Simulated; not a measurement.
# Hf2N: strain energy, fitted

Hf2N, P4_2/mnm, a = 5.352 Å, c = 3.262 Å. The structure is a Materials Project entry; whether it is the stable form wasn't checked. The program: PBE, PAW, 420 eV, Γ-centred 8×8×12 mesh on 6 atoms, Gaussian smearing 0.10 eV; no spin polarisation. Series: biaxial strain in the a-b plane, c and atoms relaxed; x is the strain in per cent. y is the free energy over the unstrained cell, V0 = 15.571 Å³/atom.

| x (%) | y (meV/atom) |
| --- | --- |
| -3.0 | ? |
| -2.0 | 16.70 |
| -1.0 | 4.11 |
| 0.0 | 0.00 |
| 1.0 | 3.77 |
| 2.0 | 14.75 |
| 3.0 | 32.26 |

Question: Fit y = c2 x² + c3 x³ to the other rows, turn c2 into a modulus, and predict the missing energy.

Answer: Least squares on the rows shown. y = 3.9372 x² − 0.11835 x³. In eV per unit strain² c2 is 39.37; M is the biaxial modulus (E = M V0 ε²): 39.37 × 160.2 / (15.571) = 405 GPa. The unstrained cell keeps some stress along the strain, worth a slope of -0.09 meV/atom per %, which the form leaves out. At x = -3.0 the fit asked for gives 38.63 meV/atom. The run gave 38.26 meV/atom, so the fit is 0.37 meV/atom too high, 0.97 % of the span of the series, against an rms of 0.04 meV/atom on the fitted rows. The row lies outside the fitted range. With a term in x⁴ added, a fit to the same known rows predicts 38.85 meV/atom, further off still.

Spin–orbit coupling is left out, which can shift energies with elements as heavy as these.

Wall times with 6 atoms in the input, where recorded: PBE single point, 42 s on one thread of Arm Neoverse V1; PBE cell relaxation (6 runs), 2.8 to 5.5 min each on one thread of Intel Xeon at 2.7 GHz. The times give a sense of scale, and aren't a controlled comparison. The hosts were shared with other jobs. The program was a development build.
